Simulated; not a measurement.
Two states of Cr2CuO4

```
CELL_PARAMETERS angstrom
-3.05207 3.05207 3.93960
3.05207 -3.05207 3.93960
3.05207 3.05207 -3.93960
ATOMIC_POSITIONS crystal
Cu 0.12500 0.87500 0.25000
Cu 0.87500 0.12500 0.75000
Cr 0.00000 0.50000 0.50000
Cr 0.50000 0.50000 0.50000
Cr 0.50000 0.50000 0.00000
Cr 0.50000 0.00000 0.00000
O 0.71520 0.24800 0.46720
O 0.24800 0.28080 0.53280
O 0.28080 0.24800 0.03280
O 0.24800 0.71520 0.96720
O 0.28480 0.75200 0.53280
O 0.75200 0.28480 0.03280
O 0.71920 0.75200 0.96720
O 0.75200 0.71920 0.46720
```

The numbers come from plane-wave PAW DFT: PBE, with U_eff = 6.7 eV on Cr d, U_eff = 2.81 eV on Cu d (all-electron-ortho-atomic projectors), 420 eV, 4×4×4 Γ-centred k points, fermi-dirac occupations (width 0.1 eV). Nothing was relaxed.

State A: Cu1 up, Cu2 up, Cr3 up, Cr4 down, Cr5 down, Cr6 down (collinear spin). State B: Cu1 down, Cu2 down, Cr3 up, Cr4 up, Cr5 up, Cr6 up (collinear spin).

**Question.** Which state is lower, and how do they differ?

**Answer.** State B is lower by 5.6 meV an atom at zero smearing.

```tsv
state	free energy (meV/atom)	largest moment in a small sphere (μB)	net moment (μB/cell)	gap on mesh (eV)	pressure (GPa)	largest force (eV/Å)
A	5.8	2.53	4.00	0.52	4.2	0.28
B	0.0	2.55	10.00	0.42	4.3	0.26
```

Origin: a database entry at a rescaled volume.

Of two timed runs behind this (inputs of 14 atoms), the shorter took 3.1 min of wall time and the longer 3.9 min, on 2 threads (processor not recorded). The program was a development build.
